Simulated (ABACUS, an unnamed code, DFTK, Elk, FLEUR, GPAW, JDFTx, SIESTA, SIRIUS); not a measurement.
# One calculation of TlI, 9 ways

```
Tl I
1.0
     4.19800    0.00000    0.00000
     0.00000    4.19800    0.00000
     0.00000    0.00000    4.19800
Tl I
1 1
Direct
  0.00000 0.00000 0.00000
  0.50000 0.50000 0.50000
```

Alike in all runs: task equation of state; functional PBEsol; k mesh 6 × 6 × 6; occupations fermi-dirac, width 0.05 eV; no spin polarisation; no spin-orbit coupling.

```json
{"program and potentials": "JDFTx, PseudoDojo-SR-PBEsol-0.4.1-standard with smoothed tails", "plane-wave cutoff (eV)": "952", "notes": "-", "equilibrium volume (Å³/atom)": "35.41", "bulk modulus (GPa)": "23.0"}
{"program and potentials": "DFTK, PseudoDojo SR PBEsol 0.4.1 standard (PBEsol)", "plane-wave cutoff (eV)": "952", "notes": "-", "equilibrium volume (Å³/atom)": "35.41", "bulk modulus (GPa)": "23.0"}
{"program and potentials": "SIESTA, files PseudoDojo sr-pbesol-0.4.1-standard, DZP (energy shift 0.003 Ry; two zetas on semicore shells)", "plane-wave cutoff (eV)": "-", "notes": "atomic basis", "equilibrium volume (Å³/atom)": "35.66", "bulk modulus (GPa)": "25.3"}
{"program and potentials": "SIRIUS, PseudoDojo 0.4.1 PBEsol standard (scalar relativistic)", "plane-wave cutoff (eV)": "960", "notes": "-", "equilibrium volume (Å³/atom)": "35.42", "bulk modulus (GPa)": "23.0"}
{"program and potentials": "GPAW, PAW data sets generated for this functional", "plane-wave cutoff (eV)": "600", "notes": "-", "equilibrium volume (Å³/atom)": "35.33", "bulk modulus (GPa)": "23.2"}
{"program and potentials": "Elk, all-electron APW+lo, large basis", "plane-wave cutoff (eV)": "-", "notes": "-", "equilibrium volume (Å³/atom)": "35.42", "bulk modulus (GPa)": "22.8"}
{"program and potentials": "FLEUR, all-electron, FLAPW", "plane-wave cutoff (eV)": "-", "notes": "-", "equilibrium volume (Å³/atom)": "35.43", "bulk modulus (GPa)": "22.9"}
{"program and potentials": "ABACUS, PseudoDojo NC SR 0.4.1 PBEsol standard, plane waves", "plane-wave cutoff (eV)": "966", "notes": "-", "equilibrium volume (Å³/atom)": "35.42", "bulk modulus (GPa)": "23.0"}
{"program and potentials": "unnamed code, all-electron LAPW, scalar-relativistic", "plane-wave cutoff (eV)": "-", "notes": "-", "equilibrium volume (Å³/atom)": "35.42", "bulk modulus (GPa)": "23.0"}
```

The equilibrium volume spans 35.33 (GPAW, PAW data sets generated for this functional) to 35.66 Å³/atom (SIESTA, files PseudoDojo sr-pbesol-0.4.1-standard, DZP (energy shift 0.003 Ry; two zetas on semicore shells)), with all-electron results at 35.42 to 35.43. The bulk modulus spans 22.8 (Elk, all-electron APW+lo, large basis) to 25.3 GPa (SIESTA, files PseudoDojo sr-pbesol-0.4.1-standard, DZP (energy shift 0.003 Ry; two zetas on semicore shells)), with all-electron results at 22.8 to 23.0. The bulk modulus of SIESTA, files PseudoDojo sr-pbesol-0.4.1-standard, DZP (energy shift 0.003 Ry; two zetas on semicore shells) lies far from the others; the cause wasn't traced. Rows in atomic bases carry the error of their basis and grid, which can be large.

The functional is the same throughout but for its coding, so the spread measures potentials, basis and numerics; runs on potential files found faulty are left out.

Wall times with 2 atoms in the input: PBEsol equation of state in the unnamed code, 61 s on one thread. The hosts were shared, and the unnamed code was a development build.
